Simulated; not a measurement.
# HfBrN: the cost of one run

Method: DFT PBEsol, scalar-relativistic, plane waves, PAW.

### 1 Starting point

It takes space group R-3m (No. 166, trigonal). Conventional cell: a = 3.605 Å, b = 3.605 Å, c = 30.197 Å, α = 90.00°, β = 90.00°, γ = 120.00°. Hf (site symmetry 3m) is surrounded by 4 N at 2.12 to 2.14 Å and 3 Br at 2.87 Å. Br (site symmetry 3m) has 3 Hf at 2.87 Å as nearest neighbours. N (site symmetry 3m) has 4 Hf at 2.12 to 2.14 Å as nearest neighbours.

Coordinates:

```cif
data_structure
_symmetry_space_group_name_H-M 'R-3m:H'
_symmetry_Int_Tables_number 166
_cell_length_a 3.6045
_cell_length_b 3.6045
_cell_length_c 30.1975
_cell_angle_alpha 90.000
_cell_angle_beta 90.000
_cell_angle_gamma 120.000
_cell_volume 339.78
loop_
_atom_site_label
_atom_site_type_symbol
_atom_site_symmetry_multiplicity
_atom_site_Wyckoff_symbol
_atom_site_fract_x
_atom_site_fract_y
_atom_site_fract_z
_atom_site_occupancy
Hf1 Hf 6 c 0.00000 0.00000 0.20923 1
Br1 Br 6 c 0.33333 0.66667 0.05867 1
N1 N 6 c 0.00000 0.00000 0.13823 1
```

The structure comes from the Materials Project (structure only).

### 2 The listed cell as it stands

Input file input.yaml:

```yaml
crystal:
  lattice:
    - [1.8022550443, 1.040532435, 10.0658249692]
    - [-1.8022550443, 1.040532435, 10.0658249692]
    - [0.0, -2.0810648699, 10.0658249692]
  atoms:
    - { symbol: Hf, position: [0.20923088, 0.20923088, 0.20923088] }
    - { symbol: Hf, position: [0.79076912, 0.79076912, 0.79076912] }
    - { symbol: Br, position: [0.39200148, 0.39200148, 0.39200148] }
    - { symbol: Br, position: [0.60799852, 0.60799852, 0.60799852] }
    - { symbol: "N", position: [0.13823176, 0.13823176, 0.13823176] }
    - { symbol: "N", position: [0.86176824, 0.86176824, 0.86176824] }
basis:
  ecutwfc: 420
kpoints:
  mp_grid: { grid: [9, 9, 9] }
hamiltonian:
  xc: pbesol
scf:
  occupations: { method: gaussian, width: 0.02 }
output:
  forces: true
  stress: true
  eigenvalues: true
  populations: true
```

What time and memory should one allow on 1 thread of an Arm CPU, shared host?

About 32 s, with a peak of 0.56 GiB.
